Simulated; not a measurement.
## Structures of Zr₂AlC: which is lowest?

Plane-wave DFT with scalar-relativistic PAW potentials, cutoff 420 eV, Γ-centred meshes chosen by cell and gap, Gaussian smearing with energies taken to zero width. Every cell was relaxed (cell and atoms) in a run of its own, within the symmetry of its start. Functional: PBE.

Relaxed structures (starts from databases or built by putting these elements on another compound's sites):
A. P6_3/mmc, 8 atoms in the computed cell, a = 3.320 Å, c = 14.612 Å; sites (symmetry × multiplicity) Zr 3m. × 4, Al -6m2 × 2, C -3m. × 2; start: database
B. R-3m, 4 atoms in the computed cell, a = 3.318 Å, c = 21.842 Å; sites (symmetry × multiplicity) Zr 3m × 6, Al -3m × 3, C -3m × 3; start: built
C. I-42d, 8 atoms in the computed cell, a = 6.706 Å, c = 6.381 Å; sites (symmetry × multiplicity) Zr .2. × 8, Al -4.. × 4, C -4.. × 4; start: built

Question: Rank them by energy. Could pressure change the order?

Answer:
```csv
structure,group,E − E(lowest) (meV/atom),V (Å³/atom),gap on mesh (eV)
A,P6_3/mmc,0.0,17.44,0.00
B,R-3m,24.6,17.36,0.00
C,I-42d,599,17.94,0.00
```

A is lowest, 25 meV/atom under B. The two lowest differ in volume by under 3 %, too little for a first-order estimate of what pressure does to that pair (other pairs aren't weighed here); with rigid cells even 3 % in favour of the higher one would need about 8 GPa. Other structures may lie lower than all of these, and vibrations aren't counted.

Timing: 3 timed runs behind this (PBE cell relaxation; inputs of 4 to 8 atoms) needed 56 s to 4.2 min of wall time each, on 1 to 2 threads of Arm Neoverse V1. Launch command of the longest: `dft run input.yaml --threads 1 --pin off --max-ram 2560MiB --backend cpu --events-out ev --progress --plain --runs-dir out`. The hosts were shared, so the times are rough. The program was a development build.
